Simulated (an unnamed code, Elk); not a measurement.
# Mo: Kohn–Sham core eigenvalues

```
CELL_PARAMETERS angstrom
0.00000 2.01500 2.01500
2.01500 0.00000 2.01500
2.01500 2.01500 0.00000
ATOMIC_POSITIONS crystal
Mo 0.00000 0.00000 0.00000
```

The cell comes from COD entry 1534907, which wasn't checked; take it as a given geometry.

Level of theory: DFT, PBE, all-electron APW+lo, Dirac cores, scalar-relativistic bands (Elk 11.2.3 with local patches).

Numerical set-up: a Γ-centred 14×14×14 k mesh, Fermi–Dirac smearing of 0.0816 eV, R·Kmax = 8 on the mean sphere radius, lmax = 10, no spin polarisation; the unnamed code's LAPW agrees with Elk's plain run of this crystal in finding no gap (where the two part, Elk's levels and gaps are left out).

Levels are Kohn–Sham eigenvalues in eV below the Fermi level. Cores are solved by the Dirac equation on point nuclei, without Breit or QED terms; the bands are scalar-relativistic. These are initial-state values: measured binding energies are usually larger (except deep s levels of the heaviest atoms), while splittings and shifts carry over better.

Q: List the core levels of Mo.

A: 1s 19809.7, 2s 2794.3, 2p1/2 2570.3, 2p3/2 2463.7, 3s 472.70, 3p1/2 387.46, 3p3/2 369.91, 3d3/2 219.30, 3d5/2 215.97.

Q: What are the spin–orbit splittings of the core shells of Mo?

A: 2p 106.6 eV, 3p 17.5 eV, 3d 3.3 eV.

Shifts from these values (positive: deeper below the Fermi level) under changes of the run:

| change | Mo 1s (eV) | Mo 3d5/2 (eV) |
| --- | --- | --- |
| volume scaled by 1.03 | +0.09 | +0.08 |
| functional PBEsol | -12.42 | -0.02 |
| volume scaled by 0.97 | -0.09 | -0.08 |

Wall-clock: unnamed code, 31 s, on one thread (processor not recorded). The unnamed code was a development build.
